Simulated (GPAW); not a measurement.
Fe2Ge:

```xyz
3
Lattice="4.1636 0.0000 0.0000 -2.0818 3.6058 0.0000 0.0000 0.0000 2.6265" Properties=species:S:1:pos:R:3 pbc="T T T"
Ge    0.0000    0.0000    0.0000
Fe    0.0000    2.4039    1.3132
Fe    2.0818    1.2019    1.3132
```

The cell comes from a database or a generator and needn't be the stable form of this composition.

- Program: GPAW 26.7.0
- Task: relaxation of cell and atoms
- Functional: PBEsol
- Dispersion: D3(BJ)+ATM
- Potentials or basis: PAW data sets generated in the run's folder for this functional
- Cutoff: 600 eV
- Basis: pw
- k mesh: 5 × 5 × 7
- Occupations: fermi-dirac, width 0.05 eV
- Spin: collinear spin, ferromagnetic start
- Starting moments: [0.0, 3.0, 3.0] μB

At the start: pressure -10.1 GPa; volume 13.14 Å³/atom.

Problem. How do energy, volume and symmetry change on relaxing?

Solution. Over 7 steps the energy falls by 33.8 meV/atom and the volume is 12.04 Å³/atom (-8.4 %); space group P6/mmm (No. 191, to 0.05 Å); moment 4.07 μB per cell.

Step by step:
```csv
step,energy change (eV),largest force (eV/Å),pressure (GPa),volume (Å³)
1,0.0000,0.0000,-10.09,39.43
2,-0.0270,0.0000,-8.78,38.97
3,-0.0999,0.0000,0.26,36.21
4,-0.1005,0.0000,0.11,36.24
5,-0.1027,0.0000,-0.43,36.32
6,-0.1024,0.0000,-0.32,36.24
7,-0.1013,0.0000,-0.18,36.12
```

Final structure:
```xyz
3
Lattice="4.0111 0.0000 0.0000 -2.0056 3.4737 0.0000 0.0000 0.0000 2.5920" Properties=species:S:1:pos:R:3 pbc="T T T"
Ge    0.0000    0.0000    0.0000
Fe    0.0000    2.3158    1.2960
Fe    2.0056    1.1579    1.2960
```

Caveat: each step starts from the last one's moments, so a moment once lost doesn't come back; the real-space grid changes only in steps as the cell moves; pairwise dispersion overbinds metals, which lowers pressure and volume.

Time and hardware: the GPAW run behind this (3 atoms in its input) needed 3 min of wall time on one thread of Arm Neoverse V1. The host was shared with other jobs.
